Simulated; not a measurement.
17O NMR of the central transition in CO2

Cell: a computed structure from the Materials Project (it need not be an observed phase).

```cif
data_CO2
_symmetry_space_group_name_H-M 'Pna2_1'
_symmetry_Int_Tables_number 33
_cell_length_a 10.9947
_cell_length_b 3.7668
_cell_length_c 5.5833
_cell_angle_alpha 90.000
_cell_angle_beta 90.000
_cell_angle_gamma 90.000
loop_
_atom_site_label
_atom_site_type_symbol
_atom_site_symmetry_multiplicity
_atom_site_Wyckoff_symbol
_atom_site_fract_x
_atom_site_fract_y
_atom_site_fract_z
C C 4 a 0.6638 0.2373 0.1023
O5 O 4 a 0.5654 0.3277 0.0486
O9 O 4 a 0.7625 0.1467 0.1571
```

One atom of each set is listed.

All values are calculated (DFT, PBE, plane waves and PAW, scalar-relativistic, 420 eV cutoff, Γ-centred 2×6×4 k-points, Fermi–Dirac smearing 0.02 eV), not measured.

17O has I = 5/2 and Q = -25.58 mb (Pyykkö 2018); at 9.4 T its Larmor frequency is ν₀ = 54.3 MHz. Only the quadrupole interaction is simulated: positions count from each site's isotropic chemical shift, and J coupling is left out, as are shift anisotropy and dipolar coupling, which fast spinning averages.

Simulated pattern of one O site (fast magic-angle spinning, Gaussian broadening 0.2 kHz):

| offset (kHz) | height |
| --- | --- |
| -5.229 | 0 |
| -5.019 | 3 |
| -4.809 | 5 |
| -4.599 | 6 |
| -4.390 | 6 |
| -4.180 | 6 |
| -3.970 | 6 |
| -3.761 | 7 |
| -3.551 | 7 |
| -3.341 | 16 |
| -3.131 | 72 |
| -2.922 | 65 |
| -2.712 | 48 |
| -2.502 | 42 |
| -2.293 | 40 |
| -2.083 | 39 |
| -1.873 | 40 |
| -1.663 | 42 |
| -1.454 | 45 |
| -1.244 | 51 |
| -1.034 | 68 |
| -0.824 | 100 |
| -0.615 | 40 |
| -0.405 | 1 |

**Question.** Which |C_Q| and η does the pattern imply?

**Answer.** The pattern spans 4.40 kHz before broadening and its centre of gravity is at -2.02 kHz, which fixes P_Q; the places of the horns and steps fix η. That gives P_Q = 4.27 MHz, |C_Q| = 4.27 MHz and η = 0.05, the values that the calculation gives site O5 (1 C at 1.17 Å). The other sites have |C_Q| = 4.69 MHz. The sign of C_Q can't be read from the pattern.

At O5 V_zz points along its bond to C (within 1°).

The largest force is 0.6 eV/Å, so the atoms aren't at the calculated equilibrium and relaxing them would move these values.

Hardware: 1 thread of Intel Xeon Platinum 8375C CPU @ 2.90GHz (Ice Lake) (x86_64; 90 cores open to the job, memory cap 2.5 GiB, no GPU), a shared host with a load of 0.7 a core. Wall time 25 s, CPU time 25 s, peak memory 0.5 GiB.
